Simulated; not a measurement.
Na$_{2}$Te: energy along a strain

Na$_{2}$Te, Fm-3m, a = 7.314 Å (as given, not relaxed at this level: -0.5 GPa). The structure is a COD entry; whether it is the stable form wasn't checked. The program: PBEsol, PAW, 420 eV, Γ-centred 6×6×6 mesh on 3 atoms, Gaussian smearing 0.05 eV; no spin polarisation. Cell vectors (Å): 0.000 3.657 3.657; 3.657 0.000 3.657; 3.657 3.657 0.000. The cell is strained by x per cent times the pattern (1 1 0 0 0 0) in the order xx yy zz yz xz xy (engineering shears), with fractional coordinates held. y is the free energy over the start, V0 = 32.605 Å³/atom.

```
x (%) y (meV/atom)
-6.00         23.31
-4.50             ?
-3.00          2.05
-1.50         -1.16
 0.00          0.00
 1.50          5.13
 3.00         13.88
 4.50         25.93
 5.25         33.09
 6.00         40.97
```

Fit y = c1 x + c2 x² + c3 x³ to the other rows, get the stiffness along the pattern, and predict the missing energy.

Least squares on the rows shown. y = 2.1311 x + 0.89178 x² − 0.018379 x³. The clamped-ion stiffness p·C·p = 2 × 8.918 eV × 160.2 / 32.605 Å³ = 88 GPa (second derivative at the start, which stands under stress). At x = -4.50 the fit asked for gives 10.14 meV/atom. The run gave 10.05 meV/atom, so the fit is 0.09 meV/atom too high, a small miss on the scale of the series.

Time and hardware: 10 of the runs behind this (PBEsol single point; inputs of 3 atoms) took 2.8 to 4.4 s of wall time each (median 3.5 s), on one thread of Arm Neoverse V1 or Intel Xeon Platinum 8375C (Ice Lake). Launch command of the longest: `dft run input.yaml --threads 1 --pin off --max-ram 2560MiB --backend cpu --events-out ev --progress --plain --runs-dir out`. The hosts were shared, and the program was a development build.
